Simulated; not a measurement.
Structure from Materials Project entry mp-999136 (possibly hypothetical), not relaxed further.

Input and log of a run on TaInSe2: DFT, PBEsol, all-electron PAW with datasets made for the crystal, scalar-relativistic.

```yaml
crystal:
  lattice:
    - [3.4409792069, 0.0, 0.0]
    - [-1.7204896034, 2.979975407, 0.0]
    - [0.0, 0.0, 9.34789598]
  atoms:
    - { symbol: Ta, position: [0.6666666667, 0.3333333333, 0.5] }
    - { symbol: In, position: [0.3333333333, 0.6666666667, 0.0] }
    - { symbol: Se, position: [0.3333333333, 0.6666666667, 0.67707679] }
    - { symbol: Se, position: [0.3333333333, 0.6666666667, 0.32292321] }
kpoints:
  mp_grid: { grid: [11, 11, 4] }
  band_path:
    path:
      - [0.0, 0.0, 0.0]
      - [0.5, 0.0, 0.0]
      - [0.3333333333, 0.3333333333, 0.0]
      - [0.0, 0.0, 0.0]
      - [0.0, 0.0, 0.5]
      - [0.5, 0.0, 0.5]
      - [0.3333333333, 0.3333333333, 0.5]
      - [0.0, 0.0, 0.5]
      - [0.5, 0.0, 0.5]
    npoints: 8
scf:
  occupations: { method: fermi_dirac, width: 0.03 }
hamiltonian:
  xc: pbesol
  pseudopotentials: { kind: all_electron, datasets: crystal }
output:
  forces: true
  stress: true
  eigenvalues: true
  efg: { contact_densities: true }
```

Output:

```
hamiltonian.pseudopotentials.datasets: crystal makes datasets for this crystal and solves the spheres of its atoms anew in each pass: cutoff 400.0 eV, the density's 1600.0 eV; for an error of 0.50 meV an atom under PBE, 2.0 meV for the cell; an energy difference from a run of another recipe may be off by several times the error for the cell, under r2SCAN by more, where some 0.1 meV an atom stays at smaller errors; Se in spheres of 1.207 Å, 6 of its electrons in bands, 10 on its site; In in spheres of 1.376 Å, 13 of its electrons in bands; Ta in spheres of 1.376 Å, 27 of its electrons in bands; only band paths and densities of states list, in semicore columns, the levels of the semicore shells that are solved separately: 3d of Se
In, Ta: output.efg is read without spin–orbit coupling, which moves field gradients at and beside such atoms by some per cent and up to a factor of two; PAW files take it under magnetization.noncollinear and magnetization.spin_orbit
Engine: dft
Pseudopotentials: kind: all_electron
Pseudopotential: Ta, paw, valence charge 27, recommended cutoff 400 eV (normal), Koelling and Harmon's equation, gaussian nucleus
Pseudopotential: In, paw, valence charge 13, recommended cutoff 400 eV (normal), Koelling and Harmon's equation, gaussian nucleus
Pseudopotential: Se, paw, valence charge 16, recommended cutoff 400 eV (normal), Koelling and Harmon's equation, gaussian nucleus
Functional definition: PBEsol
  exchange = pbesol_x
  correlation = pbesol_c
Crystal: 4 atoms, lattice volume = 95.854 Å³
Basis set: ecut = 400 eV, 1747 PW (Γ), exchange–correlation on 48×48×128 points (8 copies of the dense FFT grid, shifted against one another)
Bands: 32, of which v1, the nominal top of the filled ones, is band 26 counted from 1 (25 counted from 0)
Symmetry: 12 space group operations
Space group: P-6m2 (ITA 187), of the structure as read, at distance tolerance 4.6e-5 Å
k-points: 48 of 484 (time reversal used)
Non-local potential: Ta, projectors of the file, l = 0: 2, l = 1: 2, l = 2: 1, l = 3: 2
Non-local potential: In, projectors of the file, l = 0: 1, l = 1: 1, l = 2: 2
Non-local potential: Se, projectors of the file, l = 0: 1, l = 1: 1
PAW form: soft (Blöchl's): semilocal exchange-correlation on the pseudo side does not see the compensation charge
PAW one-centre angular grid: Ta, 590 points (default); XC on its mesh's 1823 points in the sphere
PAW one-centre angular grid: In, 590 points (default); XC on its mesh's 1869 points in the sphere
PAW one-centre angular grid: Se, 110 points (default); XC on its mesh's 1859 points in the sphere
Initial density: superposition of atomic densities (neutral atoms: chi_scale 0, normalization atom)
Initial wavefunctions: pseudopotential atomic-orbital guess
Functional: x = pbesol(κ = 0.804, μ = 0.12345679012345678), c = pbesol(β = 0.046)
iter 1 solved again at ethr=7.79e-3 eV; its pass at ethr=1.00e-1 eV (dr2=4.05e0 eV) is discarded
SCF iter   1: F=—  HF=-716582.303217 eV  |F-HF|=—  |Δ(HF+E_count)|=         —  Δρ=4.55e-2  dr2=3.85e0  ethr=7.79e-3  ⟨swp⟩=3.0  Hψ=7396  notcnv=0
preconditioner: auto → Resta (q_TF=auto, 2.464 Å⁻¹)  ε∞=3.9  [insulator: Δε(μ)=0.084 eV  Ē_g=14.702 eV  σ=0.030 eV  W_gap=0.59  n_scr=24 (ndim 8)  ℏωp=25.2 eV  f_vac=0.000  D(μ)=0.83/eV (n_scr^D=2)  ε∞_Penn≈3.9]
SCF iter   2: F=—  HF=-716581.355583 eV  |F-HF|=—  |Δ(HF+E_count)|=   9.48e-1  Δρ=1.99e-2  dr2=4.71e-1  ethr=7.40e-3  ⟨swp⟩=3.1  Hψ=3554  notcnv=0  defer=1
SCF iter   3: F=—  HF=-716581.219413 eV  |F-HF|=—  |Δ(HF+E_count)|=   1.36e-1  Δρ=5.70e-3  dr2=8.03e-2  ethr=9.05e-4  ⟨swp⟩=3.8  Hψ=3766  notcnv=0  defer=4
SCF iter   4: F=—  HF=-716581.211707 eV  |F-HF|=—  |Δ(HF+E_count)|=   7.71e-3  Δρ=4.24e-3  dr2=1.39e-2  ethr=1.54e-4  ⟨swp⟩=3.6  Hψ=3615  notcnv=0  defer=3
SCF iter   5: F=—  HF=-716581.217261 eV  |F-HF|=—  |Δ(HF+E_count)|=   5.55e-3  Δρ=2.08e-3  dr2=3.01e-2  ethr=2.67e-5  ⟨swp⟩=3.4  Hψ=3498  notcnv=0  defer=5
SCF iter   6: F=—  HF=-716581.217697 eV  |F-HF|=—  |Δ(HF+E_count)|=   4.36e-4  Δρ=7.89e-4  dr2=2.10e-3  ethr=2.67e-5  ⟨swp⟩=3.2  Hψ=3412  notcnv=0  defer=3
iter 7 solved again at ethr=1.84e-7 eV; its pass at ethr=4.04e-6 eV (dr2=9.57e-5 eV) is discarded
SCF iter   7: F=—  HF=-716581.217486 eV  |F-HF|=—  |Δ(HF+E_count)|=   2.11e-4  Δρ=2.01e-4  dr2=9.99e-5  ethr=1.84e-7  ⟨swp⟩=2.7  Hψ=6076  notcnv=0  defer=6
SCF iter   8: F=—  HF=-716581.217416 eV  |F-HF|=—  |Δ(HF+E_count)|=   7.01e-5  Δρ=1.26e-4  dr2=6.49e-5  ethr=1.84e-7  ⟨swp⟩=3.1  Hψ=3098  notcnv=0  defer=3
SCF iter   9: F=—  HF=-716581.217413 eV  |F-HF|=—  |Δ(HF+E_count)|=   3.17e-6  Δρ=4.41e-5  dr2=6.52e-6  ethr=1.25e-7  ⟨swp⟩=2.2  Hψ=2812  notcnv=0  defer=5
SCF iter  10: F=-716581.217412 eV  HF=-716581.217412 eV  |F-HF|=5.12e-9  |Δ(HF+E_count)|=   4.59e-7  Δρ=6.88e-6  dr2=8.30e-8  ethr=1.25e-8  ⟨swp⟩=3.0  Hψ=3009  notcnv=0  defer=1
SCF 1 converged in 10 iterations: F = -716581.217412 eV  dr2 = 8.30e-8
  Residual-converged pass: ⟨swp⟩=4.3  Hψ=3932  notcnv=0  max |occ|·‖R‖ = 6.6e-6 eV (tolerance 6.7e-6 eV)  dr2=8.59e-8  dr2_onsite=2.34e-8  max |Δocc| = 1.0e-9
  greatest PAW one-centre occupation: 1.000 electrons in one spin orbital (limit 2), on the Ta atom at site 0 (counted from 0), in its partial waves of l = 3
NSCF: frozen V_eff on 65 k-points
SCF converged after 10 iterations
Free energy (F): -716581.217412 eV
Harris-Foulkes:  -716581.217412 eV  (|F-HF|=5.12e-9)
Internal energy: -716581.214024 eV  (E = F + TS)
E sigma→0 (E₀):  -716581.215718 eV
Entropy (-TS):   -0.003388 eV (-0.847 meV/atom)
Past the cutoff: the bands carry plane waves up to 1.75 times it, of which those up to 1.5 times it add -0.000332 eV an atom, each by itself; the spheres take 0.000276 eV an atom off the energy for waves past 1.75 times it
By the cutoff:   a pressure is off by up to 0.006 GPa (1.2 times the spheres' own share and the shells' term, over an atom's volume, and 0.004 GPa: a bound that held against runs at twice the plane waves)
Past the cutoffs: a stress includes 0.0004 GPa for waves and charges beyond them, in addition to the slope of what the spheres take
In the spheres:  the bands' charges fall short by 3.0e-7 e at most (sound up to 1e-3), those of shells solved beside the bands by 7.5e-8 e (sound up to 5e-4)
Fermi energy:    12.755314 eV
--- Per-component energies (eV) ---
  The terms above E_closure are by the made datasets' own strengths, without shells solved beside the bands.
--- Forces (eV/Å), atoms counted from 1 ---
  atom   1  Ta    -0.00000000    -0.00000000     0.00000000
  atom   2  In     0.00000000     0.00000000     0.00000000
  atom   3  Se     0.00000000     0.00000000    -0.03637084
  atom   4  Se     0.00000000     0.00000000     0.03637084
  max |Σ_I F_I| component: 1.30e-16 eV/Å
--- Stress (GPa, compression-positive) ---
       -2.525591      -0.000000       0.000000
       -0.000000      -2.525591       0.000000
        0.000000       0.000000      -1.468813
  P = ⅓ Tr σ = -2.1733 GPa (-21.733 kbar)
  It holds what live shells' own plane waves past their cutoff add
--- PAW observables at the nuclei: V_zz in 10²¹ V/m², potentials from the cell's mean, atoms counted from 1 ---
  atom   1  Ta V_zz =   -11.439750   η = 0.0000   by run symmetry: allowed
            electrostatic potential = -14485.820442 V   contact ρ = 8140142.685355 e/Å³
  atom   2  In V_zz =    +4.021513   η = 0.0000   by run symmetry: allowed
            electrostatic potential = -7937.701785 V   contact ρ = 1131365.454925 e/Å³
  atom   3  Se V_zz =    +1.751399   η = 0.0000   by run symmetry: allowed
            electrostatic potential = -4711.812290 V   contact ρ = 262463.790532 e/Å³
  atom   4  Se V_zz =    +1.751399   η = 0.0000   by run symmetry: allowed
            electrostatic potential = -4711.812290 V   contact ρ = 262463.790532 e/Å³
--- Band table (eV; the first three rows and the last of 48) ---
  k-point 0: bands = ["-55.2405", "-21.7906", "-21.6824", "-21.6824", "-7.1118", "-7.0982", "-7.0982", "-7.0892", "-7.0828", "-7.0800", "-7.0800", "-1.9639", "-1.5783", "-1.5783", "-1.5156", "-1.4557", "-1.4557", "-0.6490", "5.1620", "7.7746", "9.3857", "10.5243", "10.5243", "11.5641", "11.5641", "13.4696", "15.7155", "15.7155", "15.7802"]
  k-point 1: bands = ["-55.2405", "-21.7906", "-21.6824", "-21.6824", "-7.1118", "-7.0982", "-7.0982", "-7.0892", "-7.0828", "-7.0800", "-7.0800", "-1.9134", "-1.5928", "-1.5783", "-1.5783", "-1.4557", "-1.4557", "-0.6257", "5.3690", "7.0800", "10.2671", "10.5258", "10.5258", "11.5612", "11.5612", "13.0161", "15.4221", "15.7033", "15.7033"]
  k-point 2: bands = ["-55.2405", "-21.7906", "-21.6824", "-21.6824", "-7.1118", "-7.0982", "-7.0982", "-7.0892", "-7.0828", "-7.0800", "-7.0800", "-1.8159", "-1.7151", "-1.5783", "-1.5783", "-1.4557", "-1.4557", "-0.6043", "5.7542", "6.3998", "10.5273", "10.5273", "11.4002", "11.5582", "11.5582", "12.0892", "15.2173", "15.6949", "15.6949"]
  k-point 47: bands = ["-55.2310", "-21.8590", "-21.8067", "-21.7379", "-7.1041", "-7.1005", "-7.0960", "-7.0938", "-7.0861", "-7.0842", "-7.0752", "-1.5571", "-1.5543", "-1.5292", "-1.5070", "-1.4506", "-0.0243", "0.2126", "7.5680", "7.7276", "8.4635", "8.8550", "9.0018", "9.5065", "12.1765", "12.5005", "13.0965", "13.7927", "14.9033"]
```

The run behind this (4 atoms in its input) took 3.3 min on one thread (processor not recorded). The program was a development build.
